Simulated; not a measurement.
# LaN (P4/nmm): relaxation of cell and atoms with PBE0

Aim: the relaxation of cell and atoms of LaN with PBE0.

All numbers are computed with an electronic-structure code; they aren't measurements. Logs are shortened: lines on timing, memory, paths and dates and some standing lists are left out, and cuts for length are marked.

## Step 1: The crystal as given

It takes space group P4/nmm (No. 129, tetragonal). The conventional cell has a = 4.458 Å, b = 4.458 Å, c = 3.756 Å, α = 90.00°, β = 90.00°, γ = 90.00°. La (site symmetry 4mm) has 4 N at 2.44 Å as nearest neighbours. N (site symmetry -4m2) is surrounded by 4 La at 2.44 Å.

The cell comes from a database or a generator and needn't be the stable form of this composition.

## Step 2: Relaxation of cell and atoms, PBE0

input.yaml

```yaml
crystal:
  lattice:
    - [4.458485, 0.0, 0.0]
    - [0.0, 4.458485, 0.0]
    - [0.0, 0.0, 3.756109]
  atoms:
    - { symbol: La, position: [0.0, 0.5, 0.73851] }
    - { symbol: La, position: [0.5, 0.0, 0.26149] }
    - { symbol: "N", position: [0.0, 0.0, 0.0] }
    - { symbol: "N", position: [0.5, 0.5, 0.0] }
hamiltonian:
  xc: pbe0
  pseudopotentials: { kind: paw }
kpoints:
  mp_grid: { grid: [4, 4, 4] }
scf:
  occupations: { method: fermi_dirac, width: 0.05 }
output:
  forces: true
  stress: true
  eigenvalues: true
relax:
  f_tol: 0.01
  max_steps: 40
  cell: { stress_tol: 0.05 }
```

Potentials or basis: built-in PAW.

Launch:

```
$ dft run input.yaml --threads 2 --pin off --max-ram 5632MiB --backend cpu --events-out ev --progress --plain --runs-dir out
```

Standard output:

```text
Warning: RAYON_NUM_THREADS=2 ignored (pool sized by the plan → 2); use --threads N
Engine: dft, x86_64-unknown-linux-gnu
Pseudopotentials: kind: paw
Pseudopotential: La, paw, valence charge 11, recommended cutoff 420 eV (normal), La.paw
Pseudopotential: N, paw, valence charge 5, recommended cutoff 420 eV (normal), N.paw
Functional definition: PBE0
  parameter a = 0.25
  parameter kappa = 0.804
  parameter beta = 0.06672455060314922
  exchange = (1 - a)*pbe_x(kappa = kappa, mu = beta*pi^2/3) + a*exact_x
  correlation = pbe_c(beta = beta)
Crystal: 4 atoms, lattice volume = 74.664 Å³
Basis set: ecut = 420 eV, 1469 PW (Γ), exchange–correlation on 60×60×54 points (8 copies of the dense FFT grid, shifted against one another)
Bands: 20, of which v1, the nominal top of the filled ones, is band 16 counted from 1 (15 counted from 0)
Symmetry: 16 space group operations
Space group: P4/nmm (ITA 129), of the structure as read, at distance tolerance 4.2e-5 Å
k-points: 18 of 64
Non-local potential: La, projectors of the file, l = 0: 3, l = 1: 2, l = 2: 2, l = 3: 3
Non-local potential: N, projectors of the file, l = 0: 2, l = 1: 2, l = 2: 1
PAW form: soft (Blöchl's): semilocal exchange-correlation on the pseudo side does not see the compensation charge
PAW frozen core: La, regenerated for the run's functional, and the local potential with it (the file was generated under x = pbe(κ = 0.804, μ = 0.2195149727645171), c = pbe(β = 0.06672455060314922))
PAW frozen core: N, regenerated for the run's functional, and the local potential with it (the file was generated under x = pbe(κ = 0.804, μ = 0.2195149727645171), c = pbe(β = 0.06672455060314922))
PAW one-centre angular grid: La, 590 points (default); XC on 64 Gauss nodes
PAW one-centre angular grid: N, 110 points (default); XC on 64 Gauss nodes
Initial density: superposition of atomic densities (neutral atoms: chi_scale 0, normalization atom), corrected by the library's trained network
Initial wavefunctions: pseudopotential atomic-orbital guess
Functional: x = pbe(κ = 0.804, μ = 0.2195149727645171), c = pbe(β = 0.06672455060314922), warm-up for x = 0.75 pbe(κ = 0.804, μ = 0.2195149727645171) + 0.25 exact, c = pbe(β = 0.06672455060314922)
SCF iter   1: F=—  HF=-13272.882055 eV  |F-HF|=—  |Δ(HF+E_count)|=         —  Δρ=4.65e-3  dr2=1.00e-2  ethr=1.77e-3  ⟨swp⟩=6.4  Hψ=2051  notcnv=0
preconditioner: auto → none  [insulator: Δε(μ)=1.718 eV  Ē_g=11.617 eV  σ=0.050 eV  W_gap=1.00  n_scr=18 (ndim 8)  ℏωp=22.7 eV  f_vac=0.000  D(μ)=0.00/eV (n_scr^D=0)]
SCF iter   2: F=—  HF=-13272.885582 eV  |F-HF|=—  |Δ(HF+E_count)|=   3.53e-3  Δρ=2.08e-3  dr2=1.22e-3  ethr=3.13e-5  ⟨swp⟩=6.5  Hψ=1231  notcnv=0  defer=13
iter 3 solved again at ethr=3.33e-7 eV; its pass at ethr=3.80e-6 eV (dr2=1.07e-4 eV) is discarded
SCF iter   3: F=—  HF=-13272.886781 eV  |F-HF|=—  |Δ(HF+E_count)|=   1.20e-3  Δρ=5.46e-4  dr2=1.16e-4  ethr=3.33e-7  ⟨swp⟩=5.1  Hψ=1800  notcnv=0  defer=1
[... 195 lines left out ...]
basis re-selected at this cell: Δ(F+E_penalty+E_count) = +1.417e-3 eV, ΔP = -0.038 GPa vs the last step (what re-selecting the basis moved, of the pressure what is left beyond the Pulay correction that the steps carried, after the strain that the cell walked since its last selection, with what the two solves' SCF thresholds leave and, on support functions, any second-order correction that the steps lacked; it is no measure of the basis error at this ecutwfc). The dense FFT grid was sized anew with the basis: this SCF ran on 30×30×25 points, the steps before it on 30×30×27, so part of this shift can come from that change (see relax.cell in the input reference). This SCF's stress stands 4.22e-2 GPa from its target on what of the cell is left free (relax.cell.stress_tol is 5.00e-2 GPa) and its largest allowed force component is 4.78e-3 eV/Å (relax.f_tol is 1.00e-2 eV/Å): within both
hybrid SCF converged: 2 outer / 10 inner (+0 warm-up), last move |dexx| = 1.11e-10 eV, tail = 7.46e-11 eV
Stability not checked: this state was not tested for a lower state beside it, because the functional holds exact exchange (a hybrid, or Hartree-Fock), whose exchange loop this test does not read (fock_operator; see scf.lower_state_search)
Free energy (F): -13279.475901 eV
Frozen-core exchange: fock
Harris-Foulkes:  -13279.475901 eV  (|F-HF|=9.09e-12)
Internal energy: -13279.475901 eV  (E = F + TS)
E sigma→0 (E₀):  -13279.475901 eV
Fermi energy:    12.902569 eV
--- Per-component energies (eV) ---
  E_band       = -42.952640
  E_kinetic    = 647.814366
  E_local      = -876.802522  (includes V_loc(G=0)·N_el)
  E_nonlocal   = 278.223885
  E_hartree    = 290.837062
  E_xc         = -311.652766
  E_vxc        = -350.417133  (∫ρ·V_xc dr)
  E_exx        = -83.760658  (= α·E_x^exact, valence–valence)
  E_paw        = -11098.954515  (= ΣΔE_a)
  E_vpaw       = -155.924197  (= ΣTr[D̂ρ^β])
  E_aug_tail   = 0.000175  (compensation charges beyond the density's cutoff)
  E_ewald      = -2124.786957
  E_core_change = -0.393972  (= ΣΔE_core)
  E_smearing   = -0.000000  (= −TS)
  E_closure    = -0.000000  (closes the sum)
  Σ components = -13279.475901   (vs F -13279.475901, Δ=-1.82e-12)
--- Forces (eV/Å), atoms counted from 1 ---
  atom   1  La     0.00000000    -0.00000000    -0.00478281
  atom   2  La     0.00000000     0.00000000     0.00478281
  atom   3  N     -0.00000000     0.00000000    -0.00000000
  atom   4  N      0.00000000    -0.00000000     0.00000000
  max |Σ_I F_I| component: 1.67e-16 eV/Å
--- Stress (GPa, compression-positive) ---
       -0.042247      -0.000000       0.000000
       -0.000000      -0.042247      -0.000000
        0.000000      -0.000000      -0.022136
  P = ⅓ Tr σ = -0.0355 GPa (-0.355 kbar)
--- Band table (eV; the first three rows and the last of 18) ---
  k-point 0: bands = ["-22.4526", "-21.9734", "-5.7348", "-5.7348", "-5.6322", "-4.3432", "-4.3432", "-4.2138", "-2.6212", "-1.5643", "8.0207", "9.8512", "9.8512", "10.0242", "10.9763", "10.9763", "14.4203", "14.7533", "16.0211", "16.8331"]
  k-point 1: bands = ["-22.3434", "-22.0003", "-6.0892", "-5.4930", "-5.4930", "-4.8792", "-4.4929", "-4.4929", "-2.5043", "-1.0794", "8.1809", "8.7924", "9.2769", "9.2769", "10.4092", "10.4092", "14.9065", "15.7480", "17.3117", "17.3897"]
  k-point 2: bands = ["-22.1364", "-22.1237", "-6.4837", "-5.4316", "-4.9673", "-4.9673", "-4.9279", "-4.9279", "-2.3800", "-0.6996", "7.8870", "7.9949", "8.9082", "8.9082", "9.7553", "9.7553", "16.0489", "16.3522", "17.8001", "17.8164"]
  k-point 17: bands = ["-22.0881", "-22.0881", "-6.4989", "-6.4989", "-5.6034", "-5.6034", "-5.2135", "-5.2135", "0.3203", "0.3203", "9.3543", "9.3543", "9.8291", "9.8291", "9.9232", "9.9232", "15.9602", "15.9602", "16.0605", "16.0605"]
--- Relaxed structure (4 steps of the walk, 3 accepted, 1 SCFs on fresh bases) ---
  F+E_penalty+E_count = -13279.47590067 eV   max|allowed force component| = 4.783e-3 eV/Å   (the final SCF, on the basis selected at the relaxed cell)
  cell:  # Å, volume = 73.0998 Å³
    - [4.435613835740908, 1.019593045019249e-34, -5.097965225096245e-34]
    - [1.019593045019249e-34, 4.435613835740908, 7.933708381556031e-34]
    - [-8.589694958565985e-35, 6.683856389634158e-34, 3.715425355086417]
  atoms:
    - { symbol: La, position: [-3.5097529313536525e-35, 0.5, 0.736719978380286] }
    - { symbol: La, position: [0.5, -5.345529420184391e-51, 0.26328002161971426] }
    - { symbol: N, position: [-4.5896769102317e-35, 0.0, -1.4432517433406804e-20] }
    - { symbol: N, position: [0.5, 0.5, -1.443251743340644e-20] }
```

Run time: 3.4 min. Hardware: 2 threads of Intel Xeon at 2.70GHz, shared host; peak memory 1.3 GiB.

Results:

- Free energy: -13279.4759 eV
- Relaxed volume: 18.27 Å³/atom
- Relaxed cell: a = 4.436 Å, b = 4.436 Å, c = 3.715 Å, α = 90.00°, β = 90.00°, γ = 90.00°
- Space group after relaxing (to 0.05 Å): P4/nmm (No. 129)
- Energy gained by relaxing: 2.1 meV/atom
- Ionic steps: 4
- Pressure after relaxing: 0.0 GPa
- Largest force after relaxing: 0.005 eV/Å
- Band gap on the k mesh: 3.10 eV, indirect (least direct gap 3.44 eV)

Forces on the atoms (eV/Å):
```
La   0.000  0.000 -0.005
La   0.000  0.000  0.005
N    0.000  0.000  0.000
N    0.000  0.000  0.000
```

The path:
```tsv
step	energy change (eV)	largest force (eV/Å)	volume (Å³)
1	0.0000	0.1863	74.66
2	-0.0098	0.0156	73.10
3	-0.0098	0.0048	73.10
4	-0.0084	0.0048	73.10
```

Final structure:
```
La N
1.0
     4.43561    0.00000    0.00000
     0.00000    4.43561    0.00000
     0.00000    0.00000    3.71543
La N
2 2
Direct
  0.00000 0.50000 0.73672
  0.50000 0.00000 0.26328
  0.00000 0.00000 0.00000
  0.50000 0.50000 0.00000
```

Caveat: the magnetic or orbital state may not be the lowest; the plane-wave basis is chosen anew once the cell has moved, so the energies of steps on either side of that aren't comparable; spin-orbit coupling is left out, which moves the levels of the heavy elements; the PAW data sets come from PBE, with cores solved anew for the run's functional, which leaves a small shift of forces and pressure. A k mesh can miss the band edges.
